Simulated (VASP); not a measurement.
Runs of VASP 6.6.1 on C. Symmetry: Fd-3m, No. 227, cubic system. Conventional cell: a = 3.573 Å, b = 3.573 Å, c = 3.573 Å, α = 90.00°, β = 90.00°, γ = 90.00°. Around C (site symmetry -43m) lie 4 C at 1.55 Å. This isn't the form of C at room conditions, which is graphite.

```csv
task,cell,gap on the mesh (eV),pressure (GPa)
single point,a relaxed cell with its volume scaled by 1.03,(b),(a)
single point,a relaxed cell with its volume scaled by 1.06,3.99,-22.7
single point,a relaxed cell with its volume scaled by 0.91,4.34,48.7
single point,a relaxed cell with its volume scaled by 0.97,4.19,14.0
single point,"Fd-3m, 5.7 Å³/atom",4.12,0.0
relaxation of cell and atoms,relaxed,4.12,0.0
single point,a relaxed cell with its volume scaled by 1.09,3.93,-31.9
single point,a relaxed cell with its volume scaled by 0.94,4.26,30.1
Born charges and dielectric tensor,"Fd-3m, 5.7 Å³/atom",4.12,-
band structure,"Fd-3m, 5.7 Å³/atom",4.12,0.0
```

Alike in all rows: level PBE; potentials or basis VASP PAW PBE potentials, release 64 (C); no spin polarisation; k mesh 20 × 20 × 20; cutoff (eV) 520; smearing gaussian 0.02 eV.

Q: Fill in the values left out.

A: (a) -12.2; (b) 4.06.

Caveats: the pressure on the cell as given is tens of GPa (some runs); so large a pressure means that the cell lies far from this level's equilibrium, or that cutoff or potentials fall short (some runs).

A k mesh can miss the band edges.

Run times: 10 timed runs behind this (inputs of 2 atoms) needed 14 s to 3.6 min of wall time each (median 18 s), on one MPI rank of Intel Xeon Platinum 8488C (Sapphire Rapids). For example: PBE single point (7 runs), 14 to 18 s each; PBE band structure, 22 s; PBE cell relaxation, 30 s. Launch command: `mpirun -np 1 vasp_std > vasp.out`. Each time covers all that its run computed. The hosts were shared, so the times are rough.
